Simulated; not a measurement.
# Sensitivity of the gradients in Na₂CrO₄ to the input

This input was run with an electronic-structure code:

```yaml
crystal:
  lattice:
    - [2.9111657476, -4.5616505519, 0.0]
    - [2.9111657476, 4.5616505519, 0.0]
    - [0.0, 0.0, 7.07400946]
  atoms:
    - { symbol: Na, position: [0.18605633, 0.81394367, 0.25] }
    - { symbol: Na, position: [0.81394367, 0.18605633, 0.75] }
    - { symbol: Na, position: [0.5, 0.5, 0.0] }
    - { symbol: Na, position: [0.5, 0.5, 0.5] }
    - { symbol: Cr, position: [0.85419536, 0.14580464, 0.25] }
    - { symbol: Cr, position: [0.14580464, 0.85419536, 0.75] }
    - { symbol: O, position: [0.25023883, 0.74976117, 0.56180222] }
    - { symbol: O, position: [0.74976117, 0.25023883, 0.06180222] }
    - { symbol: O, position: [0.74976117, 0.25023883, 0.43819778] }
    - { symbol: O, position: [0.25023883, 0.74976117, 0.93819778] }
    - { symbol: O, position: [0.19140066, 0.27081862, 0.25] }
    - { symbol: O, position: [0.80859934, 0.72918138, 0.75] }
    - { symbol: O, position: [0.72918138, 0.80859934, 0.25] }
    - { symbol: O, position: [0.27081862, 0.19140066, 0.75] }
kpoints:
  mp_grid: { grid: [4, 4, 3] }
scf:
  occupations: { method: fermi_dirac, width: 0.02 }
hamiltonian:
  xc: pbe
  pseudopotentials: { kind: paw }
output:
  forces: true
  stress: true
  populations: true
  efg:
    quadrupole_moments_barn: { Na: 0.104, Cr: -0.15, O: -0.02558 }
    contact_densities: true
  write_density: true
  write_potential: true
  elf: true
  volumetric_format: npy
basis:
  ecutwfc: "700 eV"
  ecutrho_ratio: 9
accuracy: high
```

It converged. Of its output the block on the nuclei alone is shown, without the SCF iterations, energies, forces and stress (one atom of each set):

```
--- PAW observables at the nuclei: V_zz in 10²¹ V/m², potentials from the cell's mean, atoms counted from 1 ---
  atom   1  Na V_zz =    -1.417500   η = 0.4406   by run symmetry: allowed   C_q = -3.5646 MHz
            electrostatic potential = -976.954624 V   contact ρ = 5904.119783 e/Å³
  atom   3  Na V_zz =    +0.366035   η = 0.7685   by run symmetry: allowed   C_q = +0.9205 MHz
            electrostatic potential = -977.724927 V   contact ρ = 5904.282027 e/Å³
  atom   5  Cr V_zz =    +0.184437   η = 0.7539   by run symmetry: allowed   C_q = -0.6689 MHz
            electrostatic potential = -2850.883105 V   contact ρ = 76352.638333 e/Å³
  atom   7  O  V_zz =    +2.712893   η = 0.3281   by run symmetry: allowed   C_q = -1.6780 MHz
            electrostatic potential = -619.010490 V   contact ρ = 2159.668789 e/Å³
  atom  11  O  V_zz =    +3.046642   η = 0.5308   by run symmetry: allowed   C_q = -1.8844 MHz
            electrostatic potential = -619.020776 V   contact ρ = 2159.298517 e/Å³
```

Problem. Can these gradients be trusted, and how do they compare with a run on standard settings?

Solution. They agree with the standard run. Against the standard input the change is `basis.ecutwfc`: not typed → 700 eV; `basis.ecutrho_ratio`: not typed → 9; `accuracy`: not typed → high. A site carries the number of its first atom; V_zz in 10²¹ V/m².

```
site  atom  V_zz standard  η standard  V_zz here  η here
 Na1     1          -1.42        0.44      -1.42    0.44
 Na3     3           0.36        0.77       0.37    0.77
  Cr     5           0.18        0.77       0.18    0.75
  O7     7           2.70        0.33       2.71    0.33
 O11    11           3.04        0.53       3.05    0.53
```

No V_zz moves by more than 0.02. In per cent, |V_zz| changes by 0 on Na, 0 to +1 on O (all sites that start above 0.5). SCF iterations: 8 and 11.

Run times: of two timed runs behind this (inputs of 14 atoms), the shorter needed 16 s of wall time and the longer 55 s, on one thread of Arm Neoverse V1. Launch command: `dft run input.yaml --threads 1 --pin off --max-ram 2560MiB --backend cpu --events-out ev --progress --plain --runs-dir out`. The hosts were shared with other jobs. The program was a development build.
